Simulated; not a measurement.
## HgTe: dependence on the spin–orbit coupling

Method: DFT PBE, plane waves, PAW. The atoms stay where they are, in a cell that isn't relaxed at these levels; pressure is positive in compression. “Off” is scalar-relativistic.

```
CELL_PARAMETERS angstrom
4.65544 0.00000 0.00000
-2.32772 4.03173 0.00000
0.00000 0.00000 10.42319
ATOMIC_POSITIONS crystal
Hg 0.31614 0.31614 0.00000
Hg 0.00000 0.68386 0.66667
Hg 0.68386 0.00000 0.33333
Te 0.48557 0.48557 0.50000
Te 0.00000 0.51443 0.16667
Te 0.51443 0.00000 0.83333
```

| Item | Value |
| --- | --- |
| plane-wave cutoff | 420 eV |
| Γ-centred k-mesh | 6×6×4 |
| occupation rule | Gaussian smearing, 0.02 eV |

```
spin–orbit coupling gap on mesh (eV) P (GPa) largest force (eV/Å)
                off              0.65      1.1                 0.145
                 on              0.62      0.8                 0.099
```

This form isn't the usual stable structure of the compound.

Wall times with 6 atoms in the input: PBE single point, 38 s on one thread of AMD EPYC 7R43 (Zen 3); PBE single point with spin-orbit coupling, 3.6 min on one thread of Arm Neoverse V2. This isn't a like-for-like benchmark. The hosts were shared, and the program was a development build.
